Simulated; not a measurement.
This script for an equation of state with a fit of Ge, space group Fd-3m with the program through its Python package holds a mistake.

`eos.py`
```python
"""Equation of state of Ge."""

import argparse
import logging
import sys

import dft as az
import numpy as np
from scipy.optimize import curve_fit

logging.basicConfig(stream=sys.stdout, format="%(name)s: %(message)s")
logger = logging.getLogger("calc")
logger.setLevel(logging.INFO)

parser = argparse.ArgumentParser(description="Equation of state of Ge.")
parser.add_argument("--functional", default="PBEsol", help="exchange-correlation functional")
parser.add_argument("--ecut", type=float, required=True, help="plane-wave cutoff (eV)")
parser.add_argument("--occupations", required=True, help="how the bands are filled")
parser.add_argument("--tolerance", type=float, required=True, help="SCF tolerance (eV)")
parser.add_argument("--mesh", type=int, nargs=3, required=True, help="k-point sampling")
args = parser.parse_args()

VECTORS = np.array([
    [0.0, 2.82891, 2.82891],
    [2.82891, 0.0, 2.82891],
    [2.82891, 2.82891, 0.0],
])
SITES = [
    ("Ge", (0.0, 0.0, 0.0)),
    ("Ge", (0.25, 0.25, 0.25)),
]


def build(cell):
    crystal = az.Crystal(lattice=az.Lattice.of(cell))
    for symbol, position in SITES:
        crystal = crystal.atom(symbol, position)
    return crystal

def vinet(v, e0, v0, b0, b1):
    eta = (v / v0) ** (1 / 3)
    return e0 + 2 * b0 * v0 / (b1 - 1) ** 2 * (2 - (5 + 3 * b1 * (eta - 1) - 3 * eta) * np.exp(-1.5 * (b1 - 1) * (eta - 1)))

# uniform scaling of the cell
volumes, energies = [], []
for scale in np.linspace(0.9, 1.1, 9):
    cell = VECTORS * scale ** (1 / 3)
    model = (
        build(cell).calculation()
        .functional(args.functional)
        .basis(args.ecut)
        .occupations(args.occupations)
        .scf(tolerance=args.tolerance)
        .kpoints(*args.mesh)
    )
    data = model.run(threads=1, backend="cpu").report
    volumes.append(abs(np.linalg.det(cell)) / len(SITES))
    energies.append(data["free_energy_ev"] / len(SITES))
    logger.info(f"V = {volumes[-1]:8.4f} A^3/atom  F = {energies[-1]:.5f} eV/atom")

guess = (min(energies), volumes[int(np.argmin(energies))], 0.5, 4.5)
(e0, v0, b0, b1), _ = curve_fit(vinet, np.array(volumes), np.array(energies), p0=guess, maxfev=20000)
logger.info(f"Vinet fit: V0 = {v0:.4f} A^3/atom, B0 = {160.21766 * b0:.1f} GPa, B1 = {b1:.2f}")
print("largest residual", round(1000 * float(np.abs(vinet(np.array(volumes), e0, v0, b0, b1) - energies).max()), 3), "meV/atom")
```

```console
$ python eos.py --ecut 510.0 --occupations Fixed --tolerance 1e-10 --mesh 6 6 6
calc: V =  20.3751 A^3/atom  F = -4253.40552 eV/atom
calc: V =  20.9411 A^3/atom  F = -4253.43588 eV/atom
calc: V =  21.5071 A^3/atom  F = -4253.45655 eV/atom
calc: V =  22.0730 A^3/atom  F = -4253.46881 eV/atom
RunWarning: a fill by count may have filled part of one level: at k-index 0 the highest filled band, 8.451490 eV, and the lowest empty band, 8.451490 eV, stand 3.553e-15 eV apart, within the solve's uncertainty, 1.000e-5 eV. If they are one level, whatever splits it, however little, can move the result. A smearing (`scf.occupations.method` with a `width`) well over the split that the run's distortions make, where the deck can take one, can fill the level evenly. On an open shell (a free atom, a [...]
calc: V =  22.6390 A^3/atom  F = -4253.47386 eV/atom
calc: V =  23.2050 A^3/atom  F = -4253.47353 eV/atom
RunWarning: iter 1: σ=0 fill of 14 bands saw a band overlap (occupied 7.8652 eV > unoccupied 7.8333 eV) — on an unconverged iterate often a transient of an unconverged empty band; one that stands at the close is told there (band_overlap_at_count); if the run fails to converge, the spectrum is likely genuinely metallic at σ=0 — use a smearing of finite width or the tetrahedron method (which not every kind of run takes: see the entry of scf.occupations.method in the input reference), with at [...]
RunWarning: the bands overlap at the fill by count (14 filled at each k-point of a channel): the highest filled level, 7.821775 eV at k-index 0, stands 0.0290 eV over the lowest empty one, 7.792817 eV at k-index 3, so that a fill of the lowest levels lies lower and no gap is reported. A metal, or a carrier in a host's bands, wants a smearing of finite width or the tetrahedron method (`scf.occupations.method`). A defect's level that its images broaden is meant whole, and this fill is then the right one; a shifted mesh or single k-points narrow the overlap
calc: V =  23.7710 A^3/atom  F = -4253.46766 eV/atom
calc: V =  24.3369 A^3/atom  F = -4253.45701 eV/atom
calc: V =  24.9029 A^3/atom  F = -4253.44220 eV/atom
calc: Vinet fit: V0 = 22.8454 A^3/atom, B0 = 66.2 GPa, B1 = 4.91
largest residual 0.378 meV/atom
```
(Warnings from the package without file and line, shortened, repeats left out.)

No error stopped it. What is wrong with the input all the same?

The fault: fixed occupations, though the bands overlap at this level of theory. The change:

```diff
--- before
+++ after
@@ -18,4 +18,5 @@
 parser.add_argument("--occupations", required=True, help="how the bands are filled")
+parser.add_argument("--width-ev", type=float, required=True, help="smearing width (eV)")
 parser.add_argument("--tolerance", type=float, required=True, help="SCF tolerance (eV)")
-parser.add_argument("--mesh", type=int, nargs=3, required=True, help="k-point sampling")
+parser.add_argument("--mesh", type=int, nargs=3, default=[6, 6, 6], help="k-point sampling")
 args = parser.parse_args()
@@ -51,3 +52,3 @@
         .basis(args.ecut)
-        .occupations(args.occupations)
+        .occupations(args.occupations, width=args.width_ev)
         .scf(tolerance=args.tolerance)
```

The mended script runs so:

```console
$ python eos.py --ecut 510.0 --occupations fermi_dirac --width-ev 0.1 --tolerance 1e-10
calc: V =  20.3751 A^3/atom  F = -4253.40616 eV/atom
calc: V =  20.9411 A^3/atom  F = -4253.43657 eV/atom
calc: V =  21.5071 A^3/atom  F = -4253.45744 eV/atom
calc: V =  22.0730 A^3/atom  F = -4253.47009 eV/atom
calc: V =  22.6390 A^3/atom  F = -4253.47579 eV/atom
calc: V =  23.2050 A^3/atom  F = -4253.47557 eV/atom
calc: V =  23.7710 A^3/atom  F = -4253.47013 eV/atom
calc: V =  24.3369 A^3/atom  F = -4253.46005 eV/atom
calc: V =  24.9029 A^3/atom  F = -4253.44594 eV/atom
calc: Vinet fit: V0 = 22.8873 A^3/atom, B0 = 65.0 GPa, B1 = 4.93
largest residual 0.115 meV/atom
```

Absolute energies stand on the zero of these potentials, so only differences at equal settings mean something. Run time: 8 s on 1 thread of Arm Neoverse V2 (shared host), peak memory 0.4 GiB.
